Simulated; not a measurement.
# WO3: the cost of one run

Method: DFT PBEsol, scalar-relativistic, plane waves, PAW.

### 1 The structure to begin with

It takes space group P4/nmm (No. 129, tetragonal). The conventional cell has a = 5.303 Å, b = 5.303 Å, c = 3.935 Å, α = 90.00°, β = 90.00°, γ = 90.00°. W (site symmetry 4mm) is surrounded by 6 O at 1.73 to 2.21 Å. O (site symmetry 2/m) is surrounded by 2 W at 1.89 Å. Around O (site symmetry 4mm) lie 2 W at 1.73 to 2.21 Å.

As a file:

```cif
data_structure
_symmetry_space_group_name_H-M 'P 1'
_symmetry_Int_Tables_number 1
_cell_length_a 5.3031
_cell_length_b 5.3031
_cell_length_c 3.9348
_cell_angle_alpha 90.000
_cell_angle_beta 90.000
_cell_angle_gamma 90.000
_cell_volume 110.66
loop_
_atom_site_label
_atom_site_type_symbol
_atom_site_fract_x
_atom_site_fract_y
_atom_site_fract_z
_atom_site_occupancy
W1 W 0.50000 0.00000 0.93360 1
W2 W 0.00000 0.50000 0.06640 1
O1 O 0.25000 0.75000 0.00000 1
O2 O 0.75000 0.75000 0.00000 1
O3 O 0.75000 0.25000 0.00000 1
O4 O 0.25000 0.25000 0.00000 1
O5 O 0.50000 0.00000 0.49400 1
O6 O 0.00000 0.50000 0.50600 1
```

Source of the structure: the Crystallography Open Database.

(A quick probe on a coarse mesh, which set the mesh and smearing, is not shown.)

### 3 A loose first relaxation

input.yaml

```yaml
crystal:
  lattice:
    - [5.3031005217, 0.0, 0.0]
    - [0.0, 5.3031005217, 0.0]
    - [0.0, 0.0, 3.9348003871]
  atoms:
    - { symbol: W, position: [0.5, 0.0, 0.9336] }
    - { symbol: W, position: [0.0, 0.5, 0.0664] }
    - { symbol: O, position: [0.25, 0.75, 0.0] }
    - { symbol: O, position: [0.75, 0.75, 0.0] }
    - { symbol: O, position: [0.75, 0.25, 0.0] }
    - { symbol: O, position: [0.25, 0.25, 0.0] }
    - { symbol: O, position: [0.5, 0.0, 0.494] }
    - { symbol: O, position: [0.0, 0.5, 0.506] }
basis:
  ecutwfc: 420
kpoints:
  mp_grid: { grid: [4, 4, 6] }
hamiltonian:
  xc: pbesol
scf:
  occupations: { method: gaussian, width: 0.1 }
output:
  forces: true
  stress: true
  eigenvalues: true
relax:
  adjacent_minimum: "off"
  f_tol: 0.05
  max_steps: 80
  cell: { stress_tol: 0.5 }
```

Launch:

```
> dft run input.yaml --threads 4 --pin off --max-ram 10240MiB --backend cpu --events-out ev --progress --plain --runs-dir out
```

Q: Estimate wall time and peak memory on 4 threads of Arm Neoverse V2, shared host.

About 8.1 s, with a peak of 0.46 GiB.
